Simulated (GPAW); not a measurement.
Here is a GPAW 26.7.0 calculation.

run.py

```python
from ase import Atoms
from ase.dft.bandgap import bandgap
from ase.io import write
from ase.units import Bohr, GPa
from gpaw import GPAW, PW
from gpaw.elf import elf_from_dft_calculation

atoms = Atoms(['Zr', 'S'],
              cell=[[0.0, 2.625, 2.625],
                    [2.625, 0.0, 2.625],
                    [2.625, 2.625, 0.0]],
              scaled_positions=[[0.0, 0.0, 0.0],
                                [0.5, 0.5, 0.5]],
              pbc=True)

calc = GPAW(mode=PW(600),
            xc='revPBE',
            kpts={'size': (9, 9, 9), 'gamma': True},
            occupations={'name': 'fermi-dirac', 'width': 0.05},
            nbands=19,
            convergence={'density': 1e-05, 'energy': 1e-05},
            maxiter=150,
            txt='gpaw.txt')
atoms.calc = calc
energy = atoms.get_potential_energy()
forces = atoms.get_forces()
stress = atoms.get_stress()
calc.write('gs.gpw')
write('result.traj', atoms)
print(f'Energy: {energy:.6f} eV')
print('Forces (eV/A):')
print(forces.round(4))
print('Stress (GPa):', (stress / GPa).round(3))
print('Fermi level:', round(calc.get_fermi_level(), 4), 'eV')
print(f'Gap: {bandgap(calc)[0]:.4f} eV, direct: {bandgap(calc, direct=True)[0]:.4f} eV')

# fields on the real-space grid
write('density.cube', atoms, data=calc.get_pseudo_density() * Bohr**3)
write('potential.cube', atoms, data=calc.get_electrostatic_potential())
write('elf.cube', atoms, data=elf_from_dft_calculation(calc).data)

path = atoms.cell.bandpath('GXWKGLUWLK,UX', npoints=60, eps=1e-4)
bs_calc = calc.fixed_density(kpts=path, symmetry='off', nbands=29,
                             convergence={'bands': 'CBM+6.0', 'eigenstates': 1e-6}, txt='bands.txt')
bs = bs_calc.band_structure()
bs.write('bs.json')
print(f'Gap on the path: {bandgap(bs_calc)[0]:.4f} eV')
```

Potentials or basis: the program's PAW data sets (release 1.2.1) made for this functional, pw.

Run with:

```sh
$ OMP_NUM_THREADS=1 python run.py
```

Predict the band gap along the path.

none (metal or under the smearing width).

What does it give for the pressure?

-0.4 GPa.

Levels at the corners of the path, in eV from the Fermi level:
| point | band 7 | band 8 | band 9 | band 10 | band 11 | band 12 |
| --- | --- | --- | --- | --- | --- | --- |
| Γ | -3.52 | -3.52 | -1.29 | -1.29 | -1.29 | -0.62 |
| X | -4.46 | -4.46 | -3.36 | 0.56 | 2.38 | 2.38 |
| W | -5.89 | -5.89 | 0.07 | 0.07 | 1.84 | 2.38 |
| K | -6.11 | -5.26 | -1.41 | 1.80 | 2.00 | 2.47 |
| Γ | -3.52 | -3.52 | -1.29 | -1.29 | -1.29 | -0.62 |
| L | -5.93 | -5.93 | 1.50 | 1.50 | 1.81 | 1.96 |
| U | -6.11 | -5.26 | -1.41 | 1.80 | 2.00 | 2.47 |
| W | -5.89 | -5.89 | 0.07 | 0.07 | 1.84 | 2.38 |
| L | -5.93 | -5.93 | 1.50 | 1.50 | 1.81 | 1.96 |
| K | -6.11 | -5.26 | -1.41 | 1.80 | 2.00 | 2.47 |
| U | -6.11 | -5.26 | -1.41 | 1.80 | 2.00 | 2.47 |
| X | -4.46 | -4.46 | -3.36 | 0.56 | 2.38 | 2.38 |

Time and hardware: the revPBE band structure behind this (2 atoms in its input) took 32 s on one thread of Arm Neoverse V2. The host was shared with other jobs, which can slow a run.
